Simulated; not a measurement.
LuN: band structure with PBEsol

The system is LuN.

```
Lu N
1.0
     0.00000    2.38300    2.38300
     2.38300    0.00000    2.38300
     2.38300    2.38300    0.00000
Lu N
1 1
Cartesian
  0.0000 0.0000 0.0000
  2.3830 2.3830 2.3830
```

```json
{
 "Program": "unnamed code",
 "Task": "band structure",
 "Functional": "PBEsol",
 "Potentials or basis": "all-electron LAPW, relativistic spinors",
 "Cutoff": "307 eV (chosen from the basis error)",
 "Basis error allowed": "0.001 eV/atom",
 "k mesh": "8 × 8 × 8",
 "Occupations": "fermi-dirac, width 0.05 eV",
 "Spin": "spin-orbit coupling, no magnetisation"
}
```

```
Pressure                : -7.5 GPa
Band gap along the path : none (metal or under the smearing width)
```

Levels at the corners of the path, in eV from the Fermi level:
| point | band 44 | band 45 | band 46 | band 47 | band 48 | band 49 | band 50 | band 51 | band 52 | band 53 |
| --- | --- | --- | --- | --- | --- | --- | --- | --- | --- | --- |
| Γ | 0.09 | 0.11 | 0.11 | 0.11 | 0.11 | 3.10 | 3.10 | 3.10 | 3.10 | 3.33 |
| X | -2.40 | -0.58 | -0.58 | -0.50 | -0.50 | -0.11 | -0.11 | 7.45 | 7.45 | 7.49 |
| W | -2.36 | -2.17 | -2.17 | -1.94 | -1.94 | 4.15 | 4.15 | 4.25 | 4.25 | 8.04 |
| K | -2.45 | -2.27 | -2.27 | -1.50 | -1.50 | 2.45 | 2.45 | 6.66 | 6.66 | 7.69 |
| Γ | 0.09 | 0.11 | 0.11 | 0.11 | 0.11 | 3.10 | 3.10 | 3.10 | 3.10 | 3.33 |
| L | -2.52 | -2.49 | -2.49 | -2.46 | -2.46 | 5.94 | 5.94 | 6.53 | 6.53 | 6.80 |
| U | -2.45 | -2.27 | -2.27 | -1.50 | -1.50 | 2.45 | 2.45 | 6.66 | 6.66 | 7.69 |
| W | -2.36 | -2.17 | -2.17 | -1.94 | -1.94 | 4.15 | 4.15 | 4.25 | 4.25 | 8.04 |

Wall time 89 s on 1 thread of Intel(R) Xeon(R) Platinum 8259CL CPU @ 2.50GHz (Skylake/Cascade Lake), with other jobs on the host, peak memory 0.58 GiB.

Caveat: the k mesh is thin for a metal, which can move the energy by tens of meV per atom.
